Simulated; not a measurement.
# Checking a converged run of YbPd₃

System: YbPd₃, an experimental structure (space group Pm-3m); the cell holds 4 atoms. Source: COD entry 1538207; it may be a high-temperature, high-pressure or metastable form.

Theory: DFT, PBE+U, PAW, plane waves, scalar-relativistic.

```yaml
crystal:
  lattice:
    - [4.054, 0.0, 0.0]
    - [0.0, 4.054, 0.0]
    - [0.0, 0.0, 4.054]
  atoms:
    - { symbol: Pd, position: [0.0, 0.5, 0.5], spin: 1.0 }
    - { symbol: Pd, position: [0.5, 0.0, 0.5], spin: 1.0 }
    - { symbol: Pd, position: [0.5, 0.5, 0.0], spin: 1.0 }
    - { symbol: Yb, position: [0.0, 0.0, 0.0], spin: 1.0 }
  symmetry: { detect: false, time_reversal: true }
magnetization:
  spin_polarized: true
hamiltonian:
  xc: pbe
  pseudopotentials: { kind: paw }
  hubbard: { sites: [{ species: Yb, l: f, u_eff: 6.5 }] }
basis:
  ecutwfc: 420
kpoints:
  mp_grid: { grid: [7, 7, 7] }
scf:
  occupations: { method: fermi_dirac, width: 0.1 }
  lower_state_search: "off"
output:
  forces: true
  stress: true
```

Time: 2.7 min on 2 threads of Arm Neoverse V1 (shared host), peak memory 1.1 GiB.

The end of the output:

```
SCF converged after 20 iterations
an eigenvalue changed by more than its tolerance at an iteration that met the thresholds in force, so the SCF went on 1 time: the last check found none over its tolerance
Magnetization: 0.0000 μB (39.0000 up, 39.0000 down)
Absolute magnetization: 0.0000 μB (∫|ρ↑−ρ↓|, with the PAW one-centre terms)
Spin contamination: 0.0000 ħ² per cell (⟨S²⟩ above its minimum at these occupations)
Per-site moments (μB) at R_I (Å): [(9.5750e-7, 1.1824), (9.5036e-7, 1.1824), (9.5616e-7, 1.1824), (-1.5155e-7, 1.1824)]
Free energy (F): -34715.208135 eV
Harris-Foulkes:  -34715.208135 eV  (|F-HF|=0.00e0)
Internal energy: -34715.071900 eV  (E = F + TS)
E sigma→0 (E₀):  -34715.140017 eV
Entropy (-TS):   -0.136236 eV (-34.059 meV/atom)
Fermi energy:    18.567348 eV
--- Forces (eV/Å), atoms counted from 1 ---
  atom   1  Pd    -0.00000000    -0.00000000     0.00000000
  atom   2  Pd     0.00000001     0.00000000     0.00000000
  atom   3  Pd     0.00000000     0.00000000    -0.00000000
  atom   4  Yb    -0.00000001     0.00000000    -0.00000001
--- Stress (GPa, compression-positive) ---
        8.270277       0.000000       0.000000
        0.000000       8.270276      -0.000000
        0.000000      -0.000000       8.270277
  P = ⅓ Tr σ = 8.2703 GPa (82.703 kbar)
```

Spin–orbit coupling is left out, so orbital moments of the f shell are missing. A small moment in a metal is sensitive to the mesh and the smearing. A static U favours moments and orbital order; the result depends on U and need not be the measured state. With one magnetic atom in the cell its copies can only be parallel; orders in a larger cell may lie lower. The U is a test value, not one fitted to this metal, and a U on a metal's d shells tends to overstate moments.

Site moments are taken inside atomic spheres and don't add up to the total.

Eigenvalues of the Hubbard occupation matrices: Yb4 up 0.99 0.99 0.99 0.99 0.99 0.99 0.99, down 0.99 0.99 0.99 0.99 0.99 0.99 0.99.

Has the SCF ended in the lowest solution? If not, by how much is it too high?

No. A state 5.5 meV/atom (0.022 eV per cell) lower exists in this cell: spin-polarised on one atom of the cell, site moments Pd1 0.02, Pd2 0.02, Pd3 0.01, Yb4 0.67 μB, total 0.71 μB per cell, no gap on the k-mesh. It was reached from: parallel moments, default search for lower states [Pd1 1.00, Pd2 1.00, Pd3 1.00, Yb4 1.00 μB]; the moments in brackets, standard search for lower states [Pd1 1.00, Pd2 1.00, Pd3 1.00, Yb4 1.00 μB]. Its occupation eigenvalues are Yb4 up 1.00 1.00 1.00 1.00 1.00 1.00 1.00, down 0.34 1.00 1.00 1.00 1.00 1.00 1.00. The wrong state matters: the pressure is 6.1 GPa there against 8.3 GPa here. Signs that this run gave and the runs to the lower state didn't: a notice that the starting moments were lost. Orders that need a larger cell or non-collinear spins weren't tried. Sign patterns typed on Pd1 Pd2 Pd3 Yb4: ++++, +-+-, +++-, +--+, +000; other orders that fit weren't typed.
